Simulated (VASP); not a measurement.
# What a plain VASP input misses: relaxation of the atoms

Plain means here: the program's defaults. The error is the difference from a run with the tightest settings of the same material.

| Material | Functional | Tolerance | Energy: error (meV/atom) | Shortest distances from each atom, periodic images included: error (Å) | Worst error over its tolerance |
|---|---|---|---|---|---|
| BaZrO₃ (P1) | PBE | energy within 10 meV/atom; shortest distances from each atom, periodic images included within 0.02 Å | 6 | 0.046 | 2.3 |
| ZnS (P1) | PBE | energy within 2 meV/atom; shortest distances from each atom, periodic images included within 0.005 Å | 18.5 | 0.0033 | 9.2 |
| LiH (molecule in box) | revPBE | energy within 2 meV/atom; shortest distances from each atom, periodic images included within 0.005 Å | 6.3 | 0.0044 | 3.1 |
| CsCl (molecule in box) | PBE | energy within 2 meV/atom; shortest distances from each atom, periodic images included within 0.005 Å | 10.9 | 0.0084 | 5.5 |
| RbBr (molecule in box) | LDA | energy within 2 meV/atom; shortest distances from each atom, periodic images included within 0.005 Å | 8.0 | 0.0004 | 4 |
| PtS₂ (P1) | PBE | energy within 2 meV/atom; shortest distances from each atom, periodic images included within 0.005 Å | 5.1 | 0.0035 | 2.5 |

6 of the 6 plain inputs miss the tolerance; the largest miss is ZnS (P1), at 9.2 times it.

Space groups are those of the cells as run; some cells were distorted on purpose.

Wall time of the runs: LDA relaxation (2 atoms), 12 min on one MPI rank; revPBE relaxation (2 atoms), 26 min on one MPI rank; PBE relaxation (4 runs, 2 to 5 atoms), 10 to 36 min each on 1 to 4 MPI ranks. They ran on various AMD EPYC and Intel Xeon processors. Launch command of the longest: `mpirun -np 4 vasp_std > vasp.out`. The times give a sense of scale, and aren't a controlled comparison. The hosts were shared, so the times are rough.
